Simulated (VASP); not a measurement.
AgBr (strained measured structure), PBE single-point calculation: VASP's output and the unnamed code's

POSCAR

```
Ag Br
 1.0000000000000000
     0.0000000000000000    2.9020191395000001    2.8822322298000000
     2.9020191395000001    0.0000000000000000    2.8822322298000000
     2.9020191395000001    2.9020191395000001    0.0000000000000000
 Ag  Br
   1   1
Cartesian
  0.0000000000000000  0.0000000000000000  0.0000000000000000
  2.9020191395000001  2.9020191395000001  2.8822322297999996
```

VASP ran with the recommended PBE PAW datasets (18 valence electrons in the cell).

From OUTCAR

```
k-points           NKPTS =     59   k-points in BZ     NKDIM =     59   number of bands    NBANDS=     16

   NELECT =      18.0000    total number of electrons

   dimension x,y,z NGX =    30 NGY =   30 NGZ =   32
   dimension x,y,z NGXF=    60 NGYF=   60 NGZF=   64

  energy-cutoff  :      520.00
  volume of cell :       48.55
      direct lattice vectors                 reciprocal lattice vectors
     0.000000000  2.902019140  2.882232230    -0.172293833  0.172293833  0.173476653
     2.902019140  0.000000000  2.882232230     0.172293833 -0.172293833  0.173476653
     2.902019140  2.902019140  0.000000000     0.172293833  0.172293833 -0.173476653

 k-points in reciprocal lattice and weights: KPOINTS created by Atomic Simulation Env
   0.00000000  0.00000000  0.00000000       0.002
   0.12500000 -0.00000000  0.00000000       0.016
   0.25000000 -0.00000000  0.00000000       0.016
   0.37500000  0.00000000  0.00000000       0.016
   0.50000000 -0.00000000  0.00000000       0.008
   0.12500000  0.12500000  0.00000000       0.004
   0.25000000  0.12500000  0.00000000       0.016
   0.37500000  0.12500000  0.00000000       0.016
   ...

 E-fermi :   3.6703

 k-point     1 :       0.0000    0.0000    0.0000
  band No.  band energies     occupation
      1     -11.6120      2.00000
      2       0.6095      2.00000
      3       0.6095      2.00000
      4       0.6121      2.00000
      5       0.6162      2.00000
      6       0.6242      2.00000
      7       1.4453      2.00000
      8       1.4699      2.00000
      9       1.4699      2.00000
     10       3.9808      0.00000
     11      13.2155      0.00000
     12      13.2155      0.00000
     13      13.2378      0.00000
     14      14.5042      0.00000
     15      14.9307      0.00000
     16      14.9307      0.00000

 k-point     2 :       0.1250   -0.0000    0.0000
  band No.  band energies     occupation
      1     -11.5557      2.00000
      2       0.2268      2.00000
      3       0.2399      2.00000
      4       0.2829      2.00000
      5       0.6511      2.00000
      6       0.6584      2.00000
      7       1.1148      2.00000
      8       1.9059      2.00000
      9       1.9081      2.00000
     10       4.8095      0.00000
     11      11.8962      0.00000
     12      12.8108      0.00000
     13      12.8726      0.00000
     14      14.1771      0.00000
     15      14.2131      0.00000
     16      14.5891      0.00000

 k-point     3 :       0.2500   -0.0000    0.0000
  band No.  band energies     occupation
      1     -11.4141      2.00000
      2      -0.6812      2.00000
      3      -0.2696      2.00000
      4      -0.2520      2.00000
      5       0.7524      2.00000
      6       0.7561      2.00000
      7       1.0775      2.00000
      8       2.5632      2.00000
      9       2.5791      2.00000
     10       6.1519      0.00000
     11      10.4572      0.00000
     12      11.5018      0.00000
     13      11.5821      0.00000
     14      14.4014      0.00000
     15      14.6460      0.00000
     16      14.6471      0.00000

 k-point     4 :       0.3750    0.0000    0.0000
  band No.  band energies     occupation
      1     -11.2635      2.00000
      2      -1.4648      2.00000
      3      -0.6033      2.00000
      4      -0.5829      2.00000
      5       0.8572      2.00000
      6       0.8574      2.00000
      7       1.1766      2.00000
      8       3.0804      2.00000
      9       3.1136      2.00000
     10       6.9795      0.00000
     11       9.7793      0.00000
     12      10.4668      0.00000
     13      10.5373      0.00000
     14      14.7989      0.00000
     15      15.6744      0.00000
     16      15.7036      0.00000

 k-point     5 :       0.5000   -0.0000    0.0000
  band No.  band energies     occupation
      1     -11.1980      2.00000
      2      -1.7535      2.00000
      3      -0.7190      2.00000
      4      -0.6978      2.00000
      5       0.9001      2.00000
      6       0.9020      2.00000
      7       1.2307      2.00000
      8       3.2818      2.00000
      9       3.3230      2.00000
     10       7.1107      0.00000
     11       9.7421      0.00000
     12      10.0831      0.00000
     13      10.1471      0.00000
     14      15.4917      0.00000
     15      16.4456      0.00000
     16      16.4990      0.00000

 k-point     6 :       0.1250    0.1250    0.0000
  band No.  band energies     occupation
      1     -11.5373      2.00000
      2      -0.2300      2.00000
      3       0.4890      2.00000
      4       0.4890      2.00000
      5       0.5861      2.00000
      6       0.6387      2.00000
      7       1.5524      2.00000
      8       1.5524      2.00000
      9       1.6613      2.00000
     10       5.1595      0.00000
     11      12.1214      0.00000
     12      12.1660      0.00000
     13      12.7419      0.00000
     14      12.7419      0.00000
     15      16.1096      0.00000
     16      16.1096      0.00000

 ...

  Total        0.2909903      0.2909903      0.3496745      0.0000000     -0.0000000      0.0000000
  in kB        9.6034999      9.6034999     11.5402460      0.0000000     -0.0000000      0.0000000
  external PRESSURE =      10.2490820 kB  Pullay stress =       0.0000000 kB

 POSITION                                       TOTAL-FORCE (eV/Angst)
 -----------------------------------------------------------------------------------
      0.00000      0.00000      0.00000         0.000000     -0.000000      0.000000
      2.90202      2.90202      2.88223         0.000000      0.000000      0.000000
 -----------------------------------------------------------------------------------
    total drift:                               -0.000000      0.000000      0.000000

  FREE ENERGIE OF THE ION-ELECTRON SYSTEM (eV)
  ---------------------------------------------------
  free  energy   TOTEN  =        -4.9960921597 eV

  energy  without entropy=       -4.9960921593  energy(sigma->0) =       -4.99609216
```

Datasets and cutoffs are each program's own. VASP's cell holds 18 valence electrons and the unnamed code's 26. The unnamed code's stress includes a Pulay correction; VASP's doesn't.

Problem. What does the unnamed code give for the same cell and level of theory?

Solution. gap between bands v and c 0.66 eV; least direct gap 2.51 eV; pressure 1.1 GPa.

The unnamed code printed

```
SCF 1 converged in 6 iterations: F = -10374.361960 eV  dr2 = 1.98e-9
  greatest PAW one-centre occupation: 1.000 electrons in one spin orbital (limit 2), on the Ag atom at site 0 (counted from 0), in its partial waves of l = 0
NSCF: frozen V_eff on 7 k-points
SCF converged after 6 iterations
Free energy (F): -10374.361960 eV
Harris-Foulkes:  -10374.361960 eV  (|F-HF|=1.40e-9)
Internal energy: -10374.361960 eV  (E = F + TS)
E sigma→0 (E₀):  -10374.361960 eV
Fermi energy:    8.137446 eV
--- Per-component energies (eV) ---
  E_band       = -370.246503
  E_kinetic    = 661.226960
  E_local      = -3363.717140  (includes V_loc(G=0)·N_el)
  E_nonlocal   = 153.905087
  E_hartree    = 1471.161358
  E_xc         = -447.274204
  E_vxc        = -335.686656  (∫ρ·V_xc dr)
  E_paw        = -6152.115863  (= ΣΔE_a)
  E_vpaw       = -428.300820  (= ΣTr[D̂ρ^β])
  E_aug_tail   = 0.000312  (compensation charges beyond the density's cutoff)
  E_ewald      = -2697.548471
  E_smearing   = -0.000000  (= −TS)
  E_closure    = 0.000000  (closes the sum)
  Σ components = -10374.361960   (vs F -10374.361960, Δ=0.00e0)
--- Forces (eV/Å), atoms counted from 1 ---
  atom   1  Ag    -0.00000000     0.00000000     0.00000000
  atom   2  Br     0.00000000    -0.00000000     0.00000000
  max |Σ_I F_I| component: 1.18e-29 eV/Å
--- Stress (GPa, compression-positive) ---
        1.012803       0.000000       0.000000
        0.000000       1.012803       0.000000
        0.000000       0.000000       1.208025
  P = ⅓ Tr σ = 1.0779 GPa (10.779 kbar)
--- Band table (eV; the first three rows and the last of 59) ---
  k-point 0: bands = ["-82.2372", "-45.7685", "-45.7674", "-45.7674", "-7.1453", "5.0773", "5.0773", "5.0795", "5.0836", "5.0921", "5.9133", "5.9377", "5.9377", "8.4496", "17.6937", "17.6937", "17.7161"]
  k-point 1: bands = ["-82.2372", "-45.7686", "-45.7676", "-45.7674", "-7.0887", "4.6941", "4.7073", "4.7506", "5.1189", "5.1262", "5.5828", "6.3738", "6.3760", "9.2783", "16.3684", "17.2868", "17.3488"]
  k-point 2: bands = ["-82.2372", "-45.7689", "-45.7678", "-45.7675", "-6.9466", "3.7861", "4.1975", "4.2152", "5.2203", "5.2239", "5.5455", "7.0311", "7.0470", "10.6207", "14.9275", "15.9758", "16.0562"]
  k-point 58: bands = ["-82.2372", "-45.7699", "-45.7680", "-45.7680", "-6.6962", "3.6757", "4.8333", "5.0561", "5.0561", "5.2388", "5.4661", "5.4661", "5.5511", "9.4208", "14.8493", "16.7722", "18.6610"]
```

Cost: the PBE single point behind this (2 atoms in its input) took 39 s on one MPI rank of Intel Xeon Platinum 8488C. Command: `mpirun -np 1 vasp_std`. The host was shared with other jobs.
